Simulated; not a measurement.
Set up this calculation, as the native input.

| Quantity | Value |
| --- | --- |
| Task | single point |
| Functional | PBE |
| Potentials or basis | built-in PAW |
| Cutoff | 420 eV (not typed: the program's choice for these potentials) |
| k mesh | 10 × 10 × 10 |
| Occupations | gaussian, width 0.03 eV |
| Spin | no spin polarisation |

The system is BaO2.

```
Ba O
1.0
    -1.90080    1.90080    3.38930
     1.90080   -1.90080    3.38930
     1.90080    1.90080   -3.38930
Ba O
1 2
Direct
  0.00000 0.00000 0.00000
  0.60930 0.60930 0.00000
  0.39070 0.39070 0.00000
```

One way to write it, as run:

input.yaml

```yaml
crystal:
  lattice:
    - [-1.9008, 1.9008, 3.3893]
    - [1.9008, -1.9008, 3.3893]
    - [1.9008, 1.9008, -3.3893]
  atoms:
    - { symbol: Ba, position: [0.0, 0.0, 0.0] }
    - { symbol: O, position: [0.6093, 0.6093, 0.0] }
    - { symbol: O, position: [0.3907, 0.3907, 0.0] }
hamiltonian:
  xc: pbe
  pseudopotentials: { kind: paw }
kpoints:
  mp_grid: { grid: [10, 10, 10] }
scf:
  occupations: { method: gaussian, width: 0.03 }
output:
  forces: true
  stress: true
  eigenvalues: true
```

Potentials or basis: built-in PAW.

Command:

```sh
$ dft run input.yaml --threads 2 --pin off --max-ram 5632MiB --backend cpu --events-out ev --progress --plain --runs-dir out
```

Results of the run:

```yaml
Pressure: 2.9 GPa
Largest_force: 0.072 eV/Å
Band_gap_on_the_k_mesh: 2.26 eV, direct
```

Caveat: the pressure holds a Pulay correction of +0.5 GPa for the finite cutoff; spin-orbit coupling is left out, which moves the levels of the heavy elements.

It took 2 s on 2 threads of Arm Neoverse V2 (shared host), peak memory 0.36 GiB.
